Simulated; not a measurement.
Tl2S:

```
CELL_PARAMETERS angstrom
4.05000 0.00000 0.00000
-2.02500 3.50740 0.00000
0.00000 0.00000 6.06333
ATOMIC_POSITIONS crystal
Tl 0.66667 0.33333 0.27420
Tl 0.33333 0.66667 0.72580
S 0.00000 0.00000 0.00000
```

The cell comes from a database or a generator and needn't be the stable form of this composition.

```yaml
Program: an electronic-structure code
Task: relaxation of cell and atoms
Functional: r2SCAN
Dispersion: D4
Potentials_or_basis: built-in PAW
Cutoff: "500 eV (not typed: the program's choice for these potentials)"
k_mesh: 8 × 8 × 5
Occupations: fermi-dirac, width 0.05 eV
Spin: no spin polarisation
```

At the start: volume 28.71 Å³/atom.

Task: How do energy, volume and symmetry change on relaxing?

Result: It ends after 5 steps and the volume is 30.94 Å³/atom (+7.8 %); space group P-3m1 (No. 164, to 0.05 Å).

The path:
```tsv
step	energy change (eV)	largest force (eV/Å)	volume (Å³)
1	0.0000	0.1155	86.13
2	-0.0349	0.0201	91.80
3	-0.0354	0.0394	92.77
4	-0.0357	0.0002	92.83
5	-0.0362	0.0002	92.83
```

Final structure:
```
Tl S
1.0
     4.17161    0.00000    0.00000
    -2.08580    3.61272    0.00000
     0.00000    0.00000    6.15948
Tl S
2 1
Direct
  0.66667 0.33333 0.26861
  0.33333 0.66667 0.73139
  0.00000 0.00000 0.00000
```

Caveat: the plane-wave basis is chosen anew once the cell has moved, so the energies of steps on either side of that aren't comparable; pairwise dispersion overbinds metals, which lowers pressure and volume; the PAW data sets come from PBE, with cores solved anew for the run's functional, which leaves a small shift of forces and pressure.

Run time: the r2SCAN+D4 cell relaxation behind this (3 atoms in its input) took 24 s (wall time) on 2 threads of Arm Neoverse V2, with a peak memory of 0.59 GiB. The command was `dft run input.yaml --threads 2 --pin off --max-ram 5632MiB --backend cpu --events-out ev --progress --plain --runs-dir out`. The host was shared, and the program was a development build.
